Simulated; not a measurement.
This script for an all-electron LAPW single point of GeSe, space group Fm-3m with the program, Python API holds a mistake.

Contents of `gese.cif`:
```cif
data_GeSe
_cell_length_a 3.971753
_cell_length_b 3.971753
_cell_length_c 3.971753
_cell_angle_alpha 60.00000
_cell_angle_beta 60.00000
_cell_angle_gamma 60.00000
_symmetry_space_group_name_H-M 'P 1'
_symmetry_Int_Tables_number 1
loop_
_symmetry_equiv_pos_as_xyz
'x, y, z'
loop_
_atom_site_label
_atom_site_type_symbol
_atom_site_fract_x
_atom_site_fract_y
_atom_site_fract_z
Ge1 Ge    0.000000    0.000000    0.000000
Se2 Se    0.808454    0.808454    0.808454
```

The script, `lapw.py`:
```python
"""All-electron LAPW single point of GeSe."""

from collections import Counter

import dft as az
from ase.io import read


def main() -> None:
    atoms = read("gese.cif")
    structure = az.Crystal.from_ase(atoms)

    base = (
        structure.calculation()
        .functional("lda")
        .occupations("Fixed")  # no smearing
        .kpoints(6, 6, 6, center="gamma")  # the mesh must be finer for metals
        .scf(max_iterations=80)
        .pseudopotentials("all_electron", lapw=True)
    )
    history = []
    res = base.session().plan().execute(on_event=lambda event: history.append(event["data"]["dr2_ev"]) if event["event"] == "scf_iter" else None)
    summary = res.report
    print("density residual by iteration (eV):", " ".join(f"{value:.1e}" for value in history[:40]))

    energy = summary["free_energy_ev"]
    print("GeSe: {:.6f} eV = {:.6f} Ry = {:.6f} Ha".format(energy, energy / 13.605693, energy / 27.211386))
    print("Fermi level {:.4f} eV, {} k-points, {} symmetry operations".format(summary["fermi_energy_ev"], summary["n_kpoints"], summary["n_symmetry_ops"]))

    told = Counter((n["data"]["severity"], n["data"]["kind"]) for n in res.notices if n["event"] == "notice")
    for (severity, kind), count in sorted(told.items()):
        print(f"{severity:8s} {kind} x{count}")

    print(len(summary["kpoints_frac"]), "irreducible k-points (fractions, weight)")
    for k, weight in list(zip(summary["kpoints_frac"], summary["kweights"]))[:8]:
        print("  {:8.4f} {:8.4f} {:8.4f}".format(*k), f"{weight:10.6f}")

    errors = summary["lapw_basis_errors"]
    print(f"estimated basis error {1000 * errors['total_ev_per_atom']:.3f} meV/atom, target {1000 * errors['basis_error_target_ev_per_atom']:.3f}")
    for sphere in errors["spheres"]:
        print(f"  {sphere['species']:2s} muffin-tin radius {sphere['muffin_tin_radius_ang']:.3f} A, core shells {sphere['core_shells']}")


if __name__ == "__main__":
    main()
```

```console
$ python lapw.py
RunWarning: iter 1: σ=0 fill of 23 bands saw a band overlap (occupied 10.9625 eV > unoccupied 10.4460 eV) — on an unconverged iterate often a transient of an unconverged empty band; one that stands at the close is told there (band_overlap_at_count); if the [...]
RunWarning: the bands overlap at the fill by count (23 filled at each k-point of a channel): the highest filled level, 11.370987 eV at k-index 30, stands 0.7485 eV over the lowest empty one, 10.622475 eV at k-index 3, so that a fill of the lowest levels lies [...]
density residual by iteration (eV): 7.0e-01 3.8e-02 4.4e-03 2.6e-04 1.7e-05 5.2e-07 4.5e-08
GeSe: -123073.994383 eV = -9045.771824 Ry = -4522.885912 Ha
Fermi level 11.3710 eV, 32 k-points, 6 symmetry operations
audit    band_cg_iterations x1
audit    basis_enlarged x1
audit    cushion_resolved x1
audit    preconditioner_resolved x1
warning  band_overlap_at_count x1
warning  metallic_iterate x1
32 irreducible k-points (fractions, weight)
    0.0000   0.0000   0.0000   0.004630
    0.0000   0.0000   0.1667   0.027778
    0.0000   0.0000   0.3333   0.027778
    0.0000   0.0000  -0.5000   0.013889
    0.0000   0.1667   0.1667   0.027778
    0.0000   0.1667   0.3333   0.055556
    0.0000   0.1667  -0.5000   0.055556
    0.0000   0.1667  -0.3333   0.055556
estimated basis error 0.126 meV/atom, target 0.250
  Ge muffin-tin radius 0.933 A, core shells 3
  Se muffin-tin radius 0.930 A, core shells 3
```
(Warnings from the package without file and line, shortened.)

No error stopped it. What is wrong with the input all the same?

The fault: Cartesian positions are read as fractions. Mended:

```diff
--- gese.cif
+++ gese.cif
@@ -20 +20 @@
-Se2 Se    0.808454    0.808454    0.808454
+Se2 Se    0.500000    0.500000    0.500000
```

The mended script runs so:

```console
$ python lapw.py
density residual by iteration (eV): 2.8e-01 1.3e-02 4.8e-03 3.2e-04 3.9e-06 1.8e-07 3.5e-09
GeSe: -123077.578251 eV = -9046.035233 Ry = -4523.017617 Ha
Fermi level 10.3425 eV, 16 k-points, 48 symmetry operations
audit    band_cg_iterations x1
audit    cushion_resolved x1
audit    preconditioner_resolved x1
16 irreducible k-points (fractions, weight)
    0.0000   0.0000   0.0000   0.004630
    0.0000   0.0000   0.1667   0.037037
    0.0000   0.0000   0.3333   0.037037
    0.0000   0.0000  -0.5000   0.018519
    0.0000   0.1667   0.1667   0.027778
    0.0000   0.1667   0.3333   0.111111
    0.0000   0.1667  -0.5000   0.111111
    0.0000   0.1667  -0.3333   0.111111
estimated basis error 0.081 meV/atom, target 0.250
  Ge muffin-tin radius 1.425 A, core shells 3
  Se muffin-tin radius 1.383 A, core shells 3
```

All-electron totals depend on functional, relativistic treatment and basis; only differences at equal settings carry meaning. The Fermi level of a run with fixed occupations marks the highest occupied state on its mesh, not mid-gap. An absolute Fermi energy rests on an arbitrary zero of the periodic potential and has no direct meaning. This cell is a computed structure, which may not be the phase found in nature. Wall time of the script: 3.9 s on 1 thread of Intel(R) Xeon(R) Platinum 8488C (Sapphire Rapids), with other jobs on the host, peak memory 0.42 GiB.

(Lines on the test bed's own set-up are left out of the output.)
